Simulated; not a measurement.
Clean, relaxed (110) slab of Na (Im-3m (No. 229)), 3 planes, outer planes Na (top) and Na (bottom):

```yaml
crystal:
  lattice:
    - [3.60904, 0.00000, 0.00000]
    - [-1.20301, 3.40264, 0.00000]
    - [0.00000, 0.00000, 22.89355]
  atoms:
    - { symbol: Na, position: [0.50000, 0.50000, 0.37128] }
    - { symbol: Na, position: [0.00000, 0.00000, 0.50000] }
    - { symbol: Na, position: [0.50000, 0.50000, 0.62872] }
```

These are results of DFT PBEsol, scalar-relativistic, plane waves, PAW, not measurements. Plane waves to 420 eV, a k mesh through Γ of 9×9×1 on the computed 3-atom cell and Gaussian smearing (0.10 eV); no spin polarisation. The cell repeats along c with a dipole correction in the vacuum.

Each adsorbate, one a 1×1 cell of 12.3 Å², is relaxed from two or three sites of the top face, and its lowest end is kept. E_ads counts from the clean slab and the free, spin-polarised adsorbate; heights from the highest slab atom; Δp along +c.

| adsorbate | lowest E_ads (eV) | bonded neighbours | height (Å) | Δp (e·Å) |
| --- | --- | --- | --- | --- |
| Cu | -2.12 | 3 | 1.71 | -0.104 |
| B | -1.94 | 3 | 1.42 | -0.140 |

**Question.** What do you expect for W?

**Answer.** E_ads = -2.60 eV, 3 bonded neighbours, height 2.29 Å, Δp = -0.086 e·Å. That is the strongest of the 3.

Spin–orbit coupling is left out, which can shift energies with elements as heavy as these.

Wall times, where recorded: PBEsol cell relaxation, 6.1 s on one thread of Intel Xeon Platinum 8488C (Sapphire Rapids); PBEsol single point (3 runs), 54 s to 2.8 min each on one thread (processor not recorded); PBEsol relaxation (10 runs, 3 to 4 atoms), 17 s to 4.5 min each on one thread (processor not recorded). This isn't a like-for-like benchmark. Some hosts were shared with other jobs. The program was a development build.
